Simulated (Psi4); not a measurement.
# CHF3 (trifluoromethane): revPBE/def2-SVPD

What is the vertical electron affinity of CHF3 (trifluoromethane) at revPBE/def2-SVPD? 

The calculation is run with Psi4 1.11.

3 further runs of the same task are left out: 3 set aside as unsound or not needed.

**Measured values to compare with.**

NIST CCCBDB quotes, for the gas: dipole moment 1.65 D.

The results are compared with them further down.

**1. The structure to begin with**

CHF3 has 5 atoms, charge 0, and is taken as a singlet. SMILES: `FC(F)F`. The shape is that of a PBE0-D4/def2-TZVP optimisation.

Bond lengths: F1–C2 1.331 Å, C2–F3 1.331 Å, C2–F4 1.331 Å, C2–H5 1.093 Å. Angles: F1–C2–F3 108.5°, F1–C2–F4 108.5°, F3–C2–F4 108.5°, F1–C2–H5 110.4°, F3–C2–H5 110.4°, F4–C2–H5 110.4°.

**2. Energy and forces at revPBE/def2-SVPD**

chf3_ase.py

```python
import numpy as np
from ase.calculators.psi4 import Psi4
from ase import Atoms

atoms = Atoms(['F', 'C', 'F', 'F', 'H'], positions=[
    [-0.668650, -0.329700, 1.079190],
    [0.019500, 0.056360, 0.006820],
    [1.047350, -0.773770, -0.157470],
    [-0.772570, -0.035090, -1.059420],
    [0.374370, 1.082210, 0.130870],
])
calc = Psi4(atoms=atoms, method='revpbe', basis='def2-SVPD', memory='2200MB', num_threads=1, charge=0, multiplicity=1, label='chf3', reference='rks')
calc.psi4.set_options({'puream': True, 'e_convergence': 1e-09, 'd_convergence': 1e-08, 'scf_type': 'pk', 'dft_radial_points': 99, 'dft_spherical_points': 590})
atoms.calc = calc

forces = atoms.get_forces()
print(f'energy: {atoms.get_potential_energy():.6f} eV')
print('forces / eV A^-1')
print(np.round(forces, 5))
```

On the command line:

```bash
$ python chf3_ase.py
```

chf3.dat:

```text
[...]
  Running in c1 symmetry.
[...]
  Nuclear repulsion =  133.952934315841190
[...]
  Multiplicity = 1
[...]
  Nalpha       = 17
  Nbeta        = 17
[...]
    Number of basis functions: 97
[...]
   @RKS iter   1:  -337.83188304267134   -4.44009e-02   4.57612e-03 DIIS/ADIIS
[...]
   @RKS iter  10:  -337.89640482440257   -8.75389e-12   2.55401e-09 DIIS
[...]
    Orbital Energies [Eh]
    ---------------------
    Doubly Occupied:
       1A    -24.328420     2A    -24.328399     3A    -24.328397
       4A    -10.157311     5A     -1.217713     6A     -1.127302
       7A     -1.127299     8A     -0.653251     9A     -0.556537
      10A     -0.546718    11A     -0.546717    12A     -0.420650
      13A     -0.420648    14A     -0.385142    15A     -0.385141
      16A     -0.362081    17A     -0.351267
[...]
  @RKS Final Energy:  -337.89640482440257
   => Energetics <=
    Nuclear Repulsion Energy =            133.9529343158411905
    One-Electron Energy =                -734.6135533104222759
    Two-Electron Energy =                 299.7657940922151738
    DFT Exchange-Correlation Energy =     -37.0015799220365977
    Empirical Dispersion Energy =           0.0000000000000000
    VV10 Nonlocal Energy =                  0.0000000000000000
    Total Energy =                       -337.8964048244025662
[...]
 Multipole Moments:
 ------------------------------------------------------------------------------------
     Multipole            Electronic (a.u.)      Nuclear  (a.u.)        Total (a.u.)
 ------------------------------------------------------------------------------------
 L = 1.  Multiply by 2.5417464519 to convert [e a0] to [Debye]
 Dipole X            :         -0.3466766            0.5367396            0.1900630
 Dipole Y            :         -1.0021754            1.5515684            0.5493930
 Dipole Z            :         -0.1211728            0.1876370            0.0664641
 Magnitude           :                                                    0.5851274
[...]
  -Total Gradient:
     Atom            X                  Y                   Z
    ------   -----------------  -----------------  -----------------
       1        0.012358023264     0.005442695679    -0.020443449416
       2       -0.002725183569    -0.007883507353    -0.000947308064
       3       -0.020000937363     0.013818391181     0.002884442620
       4        0.014301920556    -0.000096831678     0.019896900234
       5       -0.003913863785    -0.011308653896    -0.001369746453
[...]
```

On the terminal:

```text
energy: -9194.629508 eV
forces / eV A^-1
[[-0.63548 -0.27987  1.05124]
 [ 0.14013  0.40539  0.04871]
 [ 1.02849 -0.71057 -0.14832]
 [-0.73543  0.00498 -1.02314]
 [ 0.20126  0.58151  0.07044]]
```

It took 16 s on 1 thread of Intel Xeon Platinum 8375C at 2.90GHz (Ice Lake), shared host; peak memory 1.2 GiB.

**3. The doublet anion, same level**

chf3.xyz

```xyz
5
CHF3
F     -0.668650    -0.329700     1.079190
C      0.019500     0.056360     0.006820
F      1.047350    -0.773770    -0.157470
F     -0.772570    -0.035090    -1.059420
H      0.374370     1.082210     0.130870
```

calc.py

```python
import psi4

psi4.set_memory('2200 MB')
psi4.set_num_threads(1)
psi4.core.set_output_file('chf3.out', False)

with open('chf3.xyz') as f:
    atoms = ''.join(f.readlines()[2:])
molecule = psi4.geometry('-1 2\n' + atoms + 'symmetry c1')

psi4.set_options({
    'basis': 'def2-SVPD',
    'reference': 'uks',
    'puream': True,
    'e_convergence': 1e-09,
    'd_convergence': 1e-08,
    'scf_type': 'pk',
    'dft_radial_points': 99,
    'dft_spherical_points': 590,
    'maxiter': 100,
})

e = psi4.gradient("revpbe")
print('gradient / Eh bohr^-1')
print(e.np.round(6))
```

On the command line:

```bash
$ python calc.py
```

chf3.out:

```text
[...]
  Running in c1 symmetry.
[...]
  Nuclear repulsion =  133.952934315841190
[...]
  Multiplicity = 2
[...]
  Nalpha       = 18
  Nbeta        = 17
[...]
    Number of basis functions: 97
[...]
   @UKS iter   1:  -337.71523739636461    7.22447e-02   4.97292e-03 ADIIS/DIIS
[...]
   @UKS iter  13:  -337.82770557738797   -9.09495e-13   7.35717e-09 DIIS
[...]
   @S^2 Observed:                7.500883492E-01
[...]
    Orbital Energies [Eh]
    ---------------------
    Alpha Occupied:
       1A    -24.148225     2A    -24.148204     3A    -24.148202
       4A     -9.959745     5A     -1.036121     6A     -0.946572
       7A     -0.946569     8A     -0.469596     9A     -0.369910
      10A     -0.366695    11A     -0.366694    12A     -0.242397
      13A     -0.242395    14A     -0.206172    15A     -0.206171
      16A     -0.183843    17A     -0.165547    18A      0.131316
    Alpha Virtual:
      19A      0.178305    20A      0.183658    21A      0.183659
      22A      0.253183    23A      0.253184    24A      0.263557
      25A      0.266843    26A      0.266844    27A      0.301945
[...]
  @UKS Final Energy:  -337.82770557738797
   => Energetics <=
    Nuclear Repulsion Energy =            133.9529343158411905
    One-Electron Energy =                -740.7146266939232646
    Two-Electron Energy =                 306.0618620754917742
    DFT Exchange-Correlation Energy =     -37.1278752747976242
    Empirical Dispersion Energy =           0.0000000000000000
    VV10 Nonlocal Energy =                  0.0000000000000000
    Total Energy =                       -337.8277055773879738
[...]
 Multipole Moments:
 ------------------------------------------------------------------------------------
     Multipole            Electronic (a.u.)      Nuclear  (a.u.)        Total (a.u.)
 ------------------------------------------------------------------------------------
 L = 1.  Multiply by 2.5417464519 to convert [e a0] to [Debye]
 Dipole X            :         -0.9228635            0.5367396           -0.3861238
 Dipole Y            :         -2.6676902            1.5515684           -1.1161217
 Dipole Z            :         -0.3226480            0.1876370           -0.1350111
 Magnitude           :                                                    1.1887167
[...]
  -Total Gradient:
     Atom            X                  Y                   Z
    ------   -----------------  -----------------  -----------------
       1        0.015874605434     0.007343382402    -0.025982139658
       2       -0.005805711776    -0.016788102782    -0.002024502123
       3       -0.025330530727     0.018008336091     0.003720710681
       4        0.018354318187     0.000285169064     0.025382819930
       5       -0.003072426472    -0.008876408689    -0.001075525813
[...]
```

Standard output:

```text
gradient / Eh bohr^-1
[[ 0.015875  0.007343 -0.025982]
 [-0.005806 -0.016788 -0.002025]
 [-0.025331  0.018008  0.003721]
 [ 0.018354  0.000285  0.025383]
 [-0.003072 -0.008876 -0.001076]]
```

It took 26 s on 1 thread of Intel Xeon Platinum 8375C at 2.90GHz (Ice Lake), shared host; peak memory 1.1 GiB.

**4. Summary of results**

At revPBE/def2-SVPD:

| quantity | value |
| --- | --- |
| singlet CHF3: total energy | -337.89640 Eh |
| singlet CHF3: dipole moment | 1.49 D |
| singlet CHF3: HOMO energy | -9.56 eV |
| singlet CHF3: LUMO energy | 0.09 eV |
| singlet CHF3: HOMO–LUMO gap | 9.65 eV |
| singlet CHF3: largest force on an atom | 1.260 eV/Å |
| doublet anion: total energy | -337.82771 Eh |
| doublet anion: HOMO energy (highest over α and β) | 3.57 eV |
| doublet anion: LUMO energy (lowest over α and β) | 4.04 eV |
| doublet anion: ⟨S²⟩ | 0.750 |
| doublet anion: largest force on an atom | 1.611 eV/Å |
| vertical electron affinity (to the doublet anion) | -1.869 eV |

**Reading.** The anion lies 1.87 eV (43 kcal/mol) above the neutral: the electron isn't bound at this level, and such a value depends on the basis. The largest force (singlet CHF3) is 1.26 eV/Å: the shape isn't a stationary point for this species at this level. At revPBE/def2-SVPD: The measured dipole moment is 1.65 D (NIST CCCBDB); the computed value is 0.16 D (10 %) too low. The HOMO (doublet anion) lies at positive energy, 3.57 eV, as semi-local functionals often give for anions; only total energies tell whether the electron is bound.
